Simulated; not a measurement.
Crystal: TaSb2.

```
Ta Sb
1.0
     5.13767   -1.84888    0.00000
     5.13767    1.84888    0.00000
    -4.24569    0.00000    7.19933
Ta Sb
2 4
Direct
  0.15114 0.15114 0.18899
  0.84886 0.84886 0.81101
  0.59538 0.59538 0.88969
  0.40462 0.40462 0.11031
  0.85172 0.85172 0.46470
  0.14828 0.14828 0.53530
```

The cell is a database's computed one.

```yaml
Program: an electronic-structure code
Task: relaxation of cell and atoms
Functional: PBEsol
Potentials_or_basis: built-in PAW
Cutoff: "420 eV (not typed: the program's choice for these potentials)"
k_mesh: 8 × 8 × 4
Occupations: fermi-dirac, width 0.05 eV
Spin: no spin polarisation
Hubbard_terms: Ta d U = 3 eV
```

At the start: volume 22.80 Å³/atom.

Task: How do energy, volume and symmetry change on relaxing?

Result: It ends after 4 steps and the volume is 22.30 Å³/atom (-2.2 %); space group C2/m (No. 12, to 0.05 Å).

The path:
| step | energy change (eV) | largest force (eV/Å) | volume (Å³) |
| --- | --- | --- | --- |
| 1 | 0.0000 | 0.1211 | 136.77 |
| 2 | -0.0260 | 0.0142 | 134.08 |
| 3 | -0.0263 | 0.0038 | 133.82 |
| 4 | -0.0253 | 0.0037 | 133.82 |

Final structure:
```cif
data_structure
_symmetry_space_group_name_H-M 'P 1'
_symmetry_Int_Tables_number 1
_cell_length_a 5.4410
_cell_length_b 5.4410
_cell_length_c 8.2935
_cell_angle_alpha 118.695
_cell_angle_beta 118.695
_cell_angle_gamma 39.315
_cell_volume 133.82
loop_
_atom_site_label
_atom_site_type_symbol
_atom_site_fract_x
_atom_site_fract_y
_atom_site_fract_z
_atom_site_occupancy
Ta1 Ta 0.15008 0.15008 0.18745 1
Ta2 Ta 0.84992 0.84992 0.81255 1
Sb1 Sb 0.59487 0.59487 0.88608 1
Sb2 Sb 0.40513 0.40513 0.11392 1
Sb3 Sb 0.85168 0.85168 0.46500 1
Sb4 Sb 0.14832 0.14832 0.53500 1
```

Caveat: the plane-wave basis is chosen anew once the cell has moved, so the energies of steps on either side of that aren't comparable; U without spin polarisation on a metal has little footing; the PAW data sets come from PBE, with cores solved anew for the run's functional, which leaves a small shift of forces and pressure; the U is typed as a test and isn't derived for this compound.

Run time: a run of the PBEsol+U cell relaxation behind this (6 atoms in its input) took 2.4 min of wall time on one thread of Intel Xeon at 2.3 GHz, with a peak memory of 1.1 GiB. Launch command: `dft run input.yaml --threads 1 --pin off --max-ram 3584MiB --backend cpu --events-out ev --progress --plain --runs-dir out`. The host was shared, and the program was a development build.
